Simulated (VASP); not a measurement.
Runs of VASP 6.6.1 on Si11C12 (a cell with a defect). The cell holds a defect, 23 atoms: a = 9.245 Å, b = 6.163 Å, c = 6.163 Å, α = 60.00°, β = 60.00°, γ = 60.00°. 

```csv
task,spin,fixed moment (μB),cell,mesh quality,gap on the mesh (eV),moment (μB),largest force (eV/Å)
single point,"collinear, ferromagnetic start",-,as given,coarse,none,(a),1.67
single point,"collinear, ferromagnetic start",2,as given,coarse,-,2.00,1.67
single point,off,-,as given,coarse,none,-,1.67
relaxation of the atoms,"collinear, ferromagnetic start",-,atoms relaxed,not flagged,0.24,0.00,0.02
single point,"collinear, ferromagnetic start",0,as given,coarse,-,0.00,1.67
```

Alike in all rows: level PBEsol; potentials or basis VASP PAW PBE potentials, release 64 (Si, C); k mesh 2 × 3 × 3; cutoff (eV) 450; smearing gaussian 0.03 eV.

Estimate the missing entries.

(a) 0.11.

Caveats: some runs use coarse meshes; the PAW data sets were made with another functional, which shifts forces and pressure a little; the total moment is fixed, so each spin has its own Fermi level (some runs); the moment is held away from its start (some runs).

A k mesh can miss the band edges.

A gap of «none» marks a metal or a gap under the smearing width.

Wall time of the runs with 23 atoms in the input: PBEsol single point (4 runs), 50 s to 2.3 min each; PBEsol relaxation, 12 min. They ran on 4 MPI ranks of Intel Xeon 6975P-C (Granite Rapids). Launch command: `mpirun -np 4 vasp_std > vasp.out`. The times give a sense of scale, and aren't a controlled comparison. The hosts were shared with other jobs, which can slow a run.
